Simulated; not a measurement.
## Polymorphs of Y

Theory: DFT PBEsol, scalar-relativistic, plane waves, PAW. All cells share a 420 eV cutoff and Γ-centred k meshes spaced at most 0.3 Å⁻¹ (0.19 for metals, 2π included).

These are static lattice energies at zero pressure. The comparison covers the computed candidates alone. The k mesh leaves about 4 meV/atom of noise in metals. No run is spin-polarised.

| # | started from | space group | atoms | V (Å³/atom) | ΔE (meV/atom) | gap on mesh (eV) |
| --- | --- | --- | --- | --- | --- | --- |
| 1 | database cell | R-3m (No. 166) | 3 | 30.9 | 0 | 0.00 |
| 2 | database cell | P6_3/mmc (No. 194) | 2 | 31.3 | 2 | 0.00 |
| 3 | database cell | P6_3/mmc (No. 194) | 4 | 30.8 | 4 | 0.00 |
| 4 | database cell | Fm-3m (No. 225) | 1 | 30.8 | 20 | 0.00 |
| 5 | omega type | P6/mmm (No. 191) | 3 | 30.8 | 61 | 0.00 |
| 6 | trigonal selenium type, changed | Im-3m (No. 229) | 1 | 31.3 | 131 | 0.00 |
| 7 | alpha-gallium type, changed | Fmmm (No. 69) | 2 | 31.7 | 199 | 0.00 |
| 8 | beta-tungsten (A15) type | Pm-3n (No. 223) | 8 | 31.9 | 266 | 0.00 |
| 9 | beta-tin type | I4_1/amd (No. 141) | 2 | 31.0 | 452 | 0.00 |
| 10 | simple hexagonal type | P6/mmm (No. 191) | 1 | 31.7 | 456 | 0.00 |
| 11 | alpha-boron type, changed | R-3m (No. 166) | 12 | 37.5 | 920 | 0.00 |
| 12 | diamond type | Fd-3m (No. 227) | 2 | 39.8 | 2008 | 0.00 |

The first two are tied within the noise. The first: Space group R-3m (No. 166), trigonal, a = 3.554 Å, c = 25.458 Å. Around Y on Wyckoff site a (1 atom of the primitive cell) lie 12 Y at 3.50–3.55 Å; Y on Wyckoff site c (2 atoms of the primitive cell) has 12 Y at 3.49–3.55 Å.

```cif
data_structure
_symmetry_space_group_name_H-M 'R-3m:H'
_symmetry_Int_Tables_number 166
_cell_length_a 3.5543
_cell_length_b 3.5543
_cell_length_c 25.4576
_cell_angle_alpha 90.000
_cell_angle_beta 90.000
_cell_angle_gamma 120.000
_cell_volume 278.52
loop_
_atom_site_label
_atom_site_type_symbol
_atom_site_symmetry_multiplicity
_atom_site_Wyckoff_symbol
_atom_site_fract_x
_atom_site_fract_y
_atom_site_fract_z
_atom_site_occupancy
Y1 Y 3 a 0.00000 0.00000 0.00000 1
Y2 Y 6 c 0.33333 0.66667 0.88868 1
```

The second: Space group P6_3/mmc (No. 194), hexagonal, a = 3.599 Å, c = 5.581 Å. Y is coordinated by 12 Y at 3.48–3.60 Å.

Cost: 22 of the runs behind this (PBEsol cell relaxation) took 4.6 s to 3.4 min of wall time each (median 31 s), on 1 to 2 threads of Arm Neoverse V2 or Intel Xeon Platinum 8375C (Ice Lake), where recorded. Some hosts were shared, so the times are rough. The program was a development build.
